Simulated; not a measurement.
# Two self-consistent states of TiCdO3

An SCF can end in more than one state. Here TiCdO3, a crystal from a database, its volume scaled a little, is run from each state found earlier: which lies lowest, and what else changes?

Program: an electronic-structure code. Level of theory: DFT, r2SCAN, plane waves, PAW. These are calculated values, not measurements.

## 1. The system as given

It takes space group Pm-3m (No. 221, cubic). Conventional cell: a = 3.769 Å, b = 3.769 Å, c = 3.769 Å, α = 90.00°, β = 90.00°, γ = 90.00°. Around Cd (site symmetry m-3m) lie 6 O at 1.88 Å. Ti (site symmetry m-3m) is surrounded by 12 O at 2.66 Å. O (site symmetry 4/mmm) is surrounded by 2 Cd at 1.88 Å and 4 Ti at 2.66 Å.

In its conventional cell, by symmetry (the run takes the cell typed in the input):

```cif
data_structure
_symmetry_space_group_name_H-M 'Pm-3m'
_symmetry_Int_Tables_number 221
_cell_length_a 3.7689
_cell_length_b 3.7689
_cell_length_c 3.7689
_cell_angle_alpha 90.000
_cell_angle_beta 90.000
_cell_angle_gamma 90.000
_cell_volume 53.53
loop_
_atom_site_label
_atom_site_type_symbol
_atom_site_symmetry_multiplicity
_atom_site_Wyckoff_symbol
_atom_site_fract_x
_atom_site_fract_y
_atom_site_fract_z
_atom_site_occupancy
Cd1 Cd 1 a 0.00000 0.00000 0.00000 1
Ti1 Ti 1 b 0.50000 0.50000 0.50000 1
O1 O 3 d 0.00000 0.00000 0.50000 1
```

The states: A, Ti3 up, Ti4 up (collinear spin); B, Ti3 up, Ti4 down (collinear spin). Each run reads its own saved solution as saved_state.

## 2. Run from state A

The input, input.yaml:

```yaml
crystal:
  lattice:
    - [3.76885986, 3.76885986, 0.0]
    - [3.76885986, -3.76885986, 0.0]
    - [0.0, 0.0, 3.76885986]
  atoms:
    - { symbol: Cd, position: [0.0, 0.0, 0.0] }
    - { symbol: Cd, position: [0.5, 0.5, 0.0] }
    - { symbol: Ti, position: [0.0, 0.5, 0.5] }
    - { symbol: Ti, position: [0.5, 0.0, 0.5] }
    - { symbol: O, position: [0.0, 0.0, 0.5] }
    - { symbol: O, position: [0.5, 0.5, 0.5] }
    - { symbol: O, position: [0.25, 0.25, 0.0] }
    - { symbol: O, position: [0.75, 0.75, 0.0] }
    - { symbol: O, position: [0.25, 0.75, 0.0] }
    - { symbol: O, position: [0.75, 0.25, 0.0] }
kpoints:
  mp_grid: { grid: [4, 4, 6], shift: [0, 0, 0] }
  band_path:
    path:
      - [0.0, 0.0, 0.0]
      - [0.5, -0.5, 0.0]
      - [1.0, 0.0, 0.0]
      - [0.0, 0.0, 0.0]
      - [1.0, 0.0, 0.5]
      - [0.5, -0.5, 0.0]
      - [1.0, 0.0, 0.5]
      - [1.0, 0.0, 0.0]
    npoints: 8
magnetization:
  spin_polarized: true
scf:
  occupations: { method: fermi_dirac }
  lower_state_search: "off"
  max_iter: 200
hamiltonian:
  pseudopotentials: { kind: paw }
  xc: r2scan
basis:
  ecutwfc: 500
  fft_grid_basis: typed
output:
  forces: true
  stress: true
  eigenvalues: true
  bader: true
  populations: true
  elf: true
  write_potential: true
  volumetric_format: npy
  dos:
    e_range: [-12, 8]
    de: 0.05
    projected: { site_lists: { Cd: [Cd], O: [O], Ti: [Ti] } }
checkpoint:
  read: saved_state
```

## 4. Run from state B

The input, input.yaml:

```yaml
crystal:
  lattice:
    - [3.76885986, 3.76885986, 0.0]
    - [3.76885986, -3.76885986, 0.0]
    - [0.0, 0.0, 3.76885986]
  atoms:
    - { symbol: Cd, position: [0.0, 0.0, 0.0], spin: 0.0 }
    - { symbol: Cd, position: [0.5, 0.5, 0.0], spin: 0.0 }
    - { symbol: Ti, position: [0.0, 0.5, 0.5], spin: 1.0 }
    - { symbol: Ti, position: [0.5, 0.0, 0.5], spin: -1.0 }
    - { symbol: O, position: [0.0, 0.0, 0.5], spin: 0.0 }
    - { symbol: O, position: [0.5, 0.5, 0.5], spin: 0.0 }
    - { symbol: O, position: [0.25, 0.25, 0.0], spin: 0.0 }
    - { symbol: O, position: [0.75, 0.75, 0.0], spin: 0.0 }
    - { symbol: O, position: [0.25, 0.75, 0.0], spin: 0.0 }
    - { symbol: O, position: [0.75, 0.25, 0.0], spin: 0.0 }
kpoints:
  mp_grid: { grid: [4, 4, 6], shift: [0, 0, 0] }
magnetization:
  spin_polarized: true
scf:
  occupations: { method: fermi_dirac }
  lower_state_search: "off"
  max_iter: 200
hamiltonian:
  pseudopotentials: { kind: paw }
  xc: r2scan
basis:
  ecutwfc: 500
  fft_grid_basis: typed
output:
  forces: true
  stress: true
  eigenvalues: true
  bader: true
  populations: true
  elf: true
  write_potential: true
  volumetric_format: npy
  dos:
    e_range: [-12, 8]
    de: 0.05
    projected: { site_lists: { Cd: [Cd], O: [O], Ti: [Ti] } }
checkpoint:
  read: saved_state
```

(Steps that only read results are left out.)

Before running it: what results should come out? Wanted: for each run, free energy; largest site moment; size of the net moment; gap; pressure; largest force.

As calculated:

| state | free energy (meV/atom) | largest site moment (μB) | size of the net moment (μB/cell) | gap (eV) | pressure (GPa) | largest force (eV/Å) | SCF cycles |
| --- | --- | --- | --- | --- | --- | --- | --- |
| A | 0.0 | 1.34 | 2.89 | metal | 42.9 | 0.00 | 12 |
| B | 4.1 | 1.31 | 0.00 | metal | 42.6 | 0.00 | 18 |

What this shows: State A wins by 4.1 meV per atom over B. Every run converged, so convergence alone does not show that a state is the lowest.

Limits of this run: atoms or cell far from equilibrium.

Timing: of two timed runs behind this (inputs of 10 atoms), the shorter needed 67 s of wall time and the longer 68 s, on 2 threads (processor not recorded). The program was a development build.
